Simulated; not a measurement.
Computed with DFT PBE, scalar-relativistic, plane waves, PAW.

Cutoff 420 eV; k points 9×9×9 on the computed 4-atom cell (Γ-centred); Gaussian smearing, width 0.02 eV; no spin polarisation.

```yaml
crystal:
  lattice:
    - [2.11074, 1.21863, 7.43837]
    - [-2.11074, 1.21863, 7.43837]
    - [0.00000, -2.43727, 7.43837]
  atoms:
    - { symbol: K, position: [0.00000, 0.00000, 0.00000] }
    - { symbol: Y, position: [0.50000, 0.50000, 0.50000] }
    - { symbol: S, position: [0.21828, 0.21828, 0.21828] }
    - { symbol: S, position: [0.78172, 0.78172, 0.78172] }
```

Is this geometry at equilibrium? Which atom feels the largest force?

It isn't. Atom 3 (S) feels (0.00, 0.00, 2.01) eV/Å, 2.009 eV/Å in size, and symmetry-related atoms feel the same size.

Give all forces and the stress.

```tsv
atom	Fx	Fy	Fz
K1	0.000	0.000	0.000
Y2	0.000	0.000	0.000
S3	0.000	0.000	2.009
S4	0.000	0.000	-2.009
```
Stress (GPa, compression positive):
```
1.32 0.00 0.00
0.00 1.32 0.00
0.00 0.00 1.71
```

The PBE single point behind this (4 atoms in its input) needed 12 s of wall time on one thread (processor not recorded). The program was a development build.
